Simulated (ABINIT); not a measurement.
A calculation with ABINIT 10.8.3 (patched build) of PrIn (native input, structure from a POSCAR):

Contents of run.abi:

```
# Pseudopotentials
pp_dirpath "./"
pseudos "Pr.GGA_PBE-JTH.xml, In.GGA_PBE-JTH.xml"

# Structure
structure "poscar:POSCAR"
natom 2

# Plane-wave basis
ecut 22.0
pawecutdg 44.0

# k points
kptopt 1
ngkpt 7 7 7
nshiftk 1
shiftk 0.0 0.0 0.0

# Exchange and correlation
ixc 11

# Bands and occupations
nband 21
occopt 3
tsmear 0.00183747

# Spin
nsppol 2
spinat
     0.0000000000     0.0000000000     2.0000000000
     0.0000000000     0.0000000000     0.0000000000

# SCF cycle
nstep 100
tolvrs 1.0e-9

# Output
iomode 3
prtwf 0
prtden 0
prteig 0
prtebands 0
```

POSCAR

```
PrIn
1.0
    3.8987302700      0.0000000000      0.0000000000
    0.0000000000      3.8987302700      0.0000000000
    0.0000000000      0.0000000000      3.8987302700
Pr In
1 1
Direct
    0.5000000000      0.5000000000      0.5000000000  Pr
    0.0000000000      0.0000000000      0.0000000000  In
```

Potentials or basis: JTH PAW PBE v2.0.

Command:

```console
$ abinit run.abi > log 2>&1
```

The cell comes from a database or a generator and needn't be the stable form of this composition.

Q: Write the same calculation in another form: ASE script, structure from a P1 CIF.

A: As run:

File run.py:

```python
import json, os
import numpy as np
from ase.units import GPa
from ase.calculators.abinit import Abinit, AbinitProfile
from ase.io import read

atoms = read('PrIn.cif')
atoms.set_initial_magnetic_moments([2.0, 0.0])

profile = AbinitProfile(command='abinit', pp_paths=[os.path.abspath('pseudos')])
params = dict(
    pps='pawxml', xc='PBE',
    ecut=598.6505,
    pawecutdg=1197.301,
    kptopt=1,
    ngkpt=[7, 7, 7],
    nshiftk=1,
    shiftk=[0.0, 0.0, 0.0],
    ixc=11,
    nband=21,
    occopt=3,
    tsmear=0.05,
    nstep=100,
    tolvrs=1e-09,
    prtwf=0,
    prtden=0,
)

atoms.calc = Abinit(profile=profile, directory='run', **params)
energy = atoms.get_potential_energy()
forces = atoms.get_forces()
stress = atoms.get_stress()
print(f'energy {energy:.6f} eV')
print('forces (eV/A)')
print(np.round(forces, 5))
print('stress (GPa, Voigt, tension positive)', np.round(stress / GPa, 4))
json.dump(dict(energy=energy, forces=forces.tolist(), stress=stress.tolist(), cell=atoms.cell.tolist(), frac=atoms.get_scaled_positions(wrap=False).tolist()), open('results.json', 'w'))
```

File PrIn.cif:

```cif
data_PrIn
_cell_length_a 3.89873027
_cell_length_b 3.89873027
_cell_length_c 3.89873027
_cell_angle_alpha 90.00000000
_cell_angle_beta 90.00000000
_cell_angle_gamma 90.00000000
_space_group_name_H-M_alt 'P1'
_space_group_name_Hall 'P 1'
_space_group_IT_number 1
loop_
_space_group_symop_operation_xyz
'x,y,z'
loop_
_atom_site_label
_atom_site_type_symbol
_atom_site_symmetry_multiplicity
_atom_site_Wyckoff_symbol
_atom_site_fract_x
_atom_site_fract_y
_atom_site_fract_z
_atom_site_occupancy
Pr1 Pr 1 a 0.5000000000 0.5000000000 0.5000000000 1
In1 In 1 a 0.0000000000 0.0000000000 0.0000000000 1
```

Potentials or basis: JTH PAW PBE v2.0.

Run with:

```bash
$ python run.py
```

Both were run:

|  | native input, structure from a POSCAR | ASE script, structure from a P1 CIF |
| --- | --- | --- |
| Pressure | -0.2 GPa | -0.2 GPa |
| Band gap on the k mesh | none (metal or under the smearing width) | none (metal or under the smearing width) |
| Net moment | 2.69 μB per cell | 2.69 μB per cell |
| Site moments | Pr +2.27; In +0.02 μB | Pr +2.27; In +0.02 μB |
| Valence electrons inside the program's atomic spheres | Pr 10.15; In 11.22 | Pr 10.15; In 11.22 |

Keys that steer only the numerical path or the files written may differ.

Caveat: the magnetic or orbital state may not be the lowest; spin-orbit coupling is left out, which moves the levels of the heavy elements; without U or exact exchange the f levels are misplaced, which can close gaps and shift moments and volumes.

Cost: of two timed runs behind this (PBE single point; inputs of 2 atoms), the shorter took 88 s of wall time and the longer 89 s, on one thread of Intel Xeon 6975P-C (Granite Rapids). The hosts were shared, so the times are rough.
